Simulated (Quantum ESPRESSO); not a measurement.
The system is FePt3 (Isoferroplatinum).

```
Pt Fe
1.0
     3.86400    0.00000    0.00000
     0.00000    3.86400    0.00000
     0.00000    0.00000    3.86400
Pt Fe
3 1
Direct
  0.50000 0.50000 0.00000
  0.50000 0.00000 0.50000
  0.00000 0.50000 0.50000
  0.00000 0.00000 0.00000
```

* Program: Quantum ESPRESSO 7.5
* Task: Hubbard U by linear response
* Functional: LDA
* Potentials or basis: JTH 2.0 LDA
* Cutoff: 490 eV
* Density cutoff: 2939 eV
* k mesh: 6 × 6 × 6
* Occupations: cold, width 0.2 eV
* Spin: collinear spin, ferromagnetic start
* Starting moments: [0.0, 0.0, 0.0, 3.0] μB
* Hubbard terms: Fe d U = 8 eV, Pt d U = 5.3 eV
* Start of the occupations: default
* Hubbard projectors: ortho-atomic
* Form of the LDA correlation: PW92
* Mixing beta: 0.3
* Most SCF iterations: 120
* SCF threshold: 8e-10 Ry
* q mesh: 1 × 1 × 1

Problem. What Hubbard parameters does linear response give?

Solution. U = 3.07 eV on Pt 5d; U = 4.32 eV on Fe 3d. The values belong to these projectors, potentials and this ground state, and don't carry over to other codes.

Hubbard U from linear response:
```csv
site,manifold,U (eV)
1,Pt-5d,3.07
2,Pt-5d,3.07
3,Pt-5d,3.07
4,Fe-3d,4.32
```
On the first site the bare response is -0.305 and the screened one -0.143 eV⁻¹.

Eigenvalues of the final occupation matrices:
```
   site  spin  trace               eigenvalues
Pt 1 5d     1   4.04  0.80 0.80 0.80 0.82 0.83
Pt 1 5d     2   3.62  0.67 0.67 0.74 0.76 0.78
Pt 2 5d     1   4.04  0.80 0.80 0.80 0.82 0.83
Pt 2 5d     2   3.62  0.67 0.67 0.74 0.76 0.78
Pt 3 5d     1   4.04  0.80 0.80 0.80 0.82 0.83
Pt 3 5d     2   3.62  0.67 0.67 0.74 0.76 0.78
Fe 4 3d     1   4.88  0.97 0.97 0.97 0.98 0.98
Fe 4 3d     2   1.17  0.08 0.08 0.34 0.34 0.34
```

Caveat: the computed U isn't converged in cell size; the cutoff lies well under what these potentials need, so the values aren't converged; on PAW files with symmetry the computed U can be off by some tenths of an eV for atoms off the origin; the U is typed as a test and isn't derived for this compound.

Run time: the Quantum ESPRESSO run behind this (4 atoms in its input) took 16 min of wall time on one thread of Arm Neoverse V1. The host was shared, so the time is rough.
